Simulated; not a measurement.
# Zr2Ni: further runs on the relaxed cell

An exercise on one series of results from a longer session: the logs are not shown, and one member is left open.

Computed with an electronic-structure code (DFT PBEsol, scalar-relativistic, plane waves, PAW, unless a step's input says otherwise).

1 further run of the same task is left out (set aside as unsound or not needed).

### Starting point

Symmetry: I4/mcm, No. 140, tetragonal system. The conventional cell has a = 6.421 Å, b = 6.421 Å, c = 5.147 Å, α = 90.00°, β = 90.00°, γ = 90.00°. Zr (site symmetry m2m) has 4 Ni at 2.73 Å and 3 Zr at 2.96 to 3.02 Å in its first shell of neighbours. Ni (site symmetry 422) is surrounded by 2 Ni at 2.57 Å and 8 Zr at 2.73 Å.

As a file:

```
CELL_PARAMETERS angstrom
-3.21064 3.21064 2.57373
3.21064 -3.21064 2.57373
3.21064 3.21064 -2.57373
ATOMIC_POSITIONS crystal
Zr 0.16311 0.66311 0.82622
Zr 0.66311 0.83689 0.50000
Zr 0.83689 0.33689 0.17378
Zr 0.33689 0.16311 0.50000
Ni 0.75000 0.75000 0.00000
Ni 0.25000 0.25000 0.00000
```

This cell was relaxed beforehand with the same method: volume 17.69 Å³/atom, gap on the mesh none (metal).

Set-up of the first run:

Input file input.yaml:

```yaml
crystal:
  lattice:
    - [-3.2106419912, 3.2106419912, 2.5737259484]
    - [3.2106419912, -3.2106419912, 2.5737259484]
    - [3.2106419912, 3.2106419912, -2.5737259484]
  atoms:
    - { symbol: Zr, position: [0.163108072, 0.663108072, 0.8262161441] }
    - { symbol: Zr, position: [0.663108072, 0.836891928, 0.5] }
    - { symbol: Zr, position: [0.836891928, 0.336891928, 0.1737838559] }
    - { symbol: Zr, position: [0.336891928, 0.163108072, 0.5] }
    - { symbol: Ni, position: [0.75, 0.75, 0.0] }
    - { symbol: Ni, position: [0.25, 0.25, 0.0] }
basis:
  ecutwfc: 420
kpoints:
  mp_grid: { grid: [10, 10, 10] }
  band_path:
    path:
      - [[0.0, 0.0, 0.0], [0.0, 0.0, 0.5], [-0.5, 0.5, 0.5], [0.0, 0.0, 0.0], [0.41065004, 0.41065004, -0.41065004]]
      - [[-0.41065004, 0.58934996, 0.41065004], [-0.5, 0.5, 0.5]]
      - [[0.0, 0.0, 0.5], [0.25, 0.25, 0.25], [0.0, 0.5, 0.0], [0.0, 0.0, 0.0]]
    npoints: 14
hamiltonian:
  xc: pbesol
scf:
  occupations: { method: gaussian, width: 0.1 }
  n_extra_bands: 15
output:
  forces: true
  stress: true
  eigenvalues: true
  populations: true
  dos: { projected: true, de: 0.02, nscf_kmesh: { grid: [15, 15, 15] } }
  bader: true
  write_density: true
  write_potential: true
  elf: true
  volumetric_format: npy
```

Run with:

```console
dft run input.yaml --threads 1 --pin off --max-ram 2560MiB --backend cpu --events-out ev --progress --plain --runs-dir out
```

Among the steps run: Electronic structure at the relaxed geometry; Point at V/V0 = 0.97; The cell scaled to 1.03 of its volume; Volume × 0.94; The cell scaled to 1.06 of its volume.

One of the session's tables, all rows but one given; the rest of the session is left out.

It belongs to the step «Equation of state». 

| volume (Å³/atom) | energy above the lowest point (meV/atom) | pressure (GPa) |
| --- | --- | --- |
| 16.626 | 28.3 | 9.02 |
| 17.156 | 6.7 | 4.19 |
| 17.687 | 0.0 | 0.00 |
| 18.218 | ? | ? |
| 18.748 | 23.6 | -6.72 |

Q: Estimate the row for volume (Å³/atom) = 18.218 from the others.

Worked estimate for «energy above the lowest point (meV/atom)». A straight line through the neighbours (17.687, 0.0) and (18.748, 23.6) gives 0.0 + (23.6 − 0.0) × (18.218 − 17.687) / (18.748 − 17.687) = 11.8; a parabola fitted to 3 rows on both sides gives 5.6.

**Answer.** energy above the lowest point (meV/atom): 6.2; pressure (GPa): -3.62. In «energy above the lowest point (meV/atom)» the line misses by +5.6 and the parabola by -0.6.

Caveats from the session: Spin polarisation is off in the runs that give these values; a magnetic solution could lie lower.

Wall-clock times with 6 atoms in the input, where recorded: PBEsol fixed-volume relaxation (4 runs), 4 to 5.1 min each; PBEsol single point, 4.9 min; PBEsol cell relaxation, 6.9 min. They ran on one thread of Arm Neoverse N1. This isn't a like-for-like benchmark. The hosts were shared, and the program was a development build.
